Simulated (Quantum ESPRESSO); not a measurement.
InPt under changes of volume

One of the cells (18.774 Å³/atom); the others are scaled copies at fixed shape and fractional positions:

```
Pt In
1.0
     1.58244    0.91362    4.32863
    -1.58244    0.91362    4.32863
     0.00000   -1.82725    4.32863
Pt In
1 1
Direct
  0.00000 0.00000 0.00000
  0.50000 0.50000 0.50000
```

The cell comes from a database or a generator and needn't be the stable form of this composition.

```yaml
Program: Quantum ESPRESSO 7.5
Functional: r2SCAN
Potentials_or_basis: SG15 PBE 1.2
Cutoff: 952 eV
Density_cutoff: 3810 eV
k_mesh: 5 × 5 × 5
Occupations: fermi-dirac, width 0.05 eV
Spin: no spin polarisation
```

| volume (Å³/atom) | energy over the lowest point (meV/atom) | pressure (GPa) |
| --- | --- | --- |
| 17.648 | 3.40 | 2.9 |
| 18.023 | 0.00 | -0.4 |
| 18.399 | 3.86 | -3.3 |
| 18.774 | 14.10 | -5.9 |
| 19.150 | 29.90 | -8.1 |
| 19.525 | ? | ? |
| 19.901 | 75.52 | -11.7 |

Task: What does the run at 19.525 Å³/atom give?

Result: Energy over the lowest point 50.58 meV/atom; pressure -10.0 GPa.

Worked out: A Birch-Murnaghan fit of order 3 (a polynomial in V^(-2/3)) to the other rows has its minimum at 18.00 Å³/atom with B0 = V·E''(V) = 150 GPa and B' = 5.3 at fixed shape and positions, which overstates the stiffness. It gives 50.56 meV/atom at 19.525 Å³/atom, against the run's 50.58, and -dE/dV = -9.8 GPa, against -10.0.

Energies are extrapolated to zero smearing.

Caveats: all runs use coarse meshes; the potentials were made for another functional, which shifts forces and pressure.

Run times: 7 timed runs behind this (r2SCAN single point; inputs of 2 atoms) took 4.1 to 5.2 min of wall time each (median 5 min), on 2 MPI ranks of Arm Neoverse V2. Launch command: `OMP_NUM_THREADS=1 mpirun -n 2 pw.x -nk 2 -in pw.in > pw.out`. The hosts were shared with other jobs.
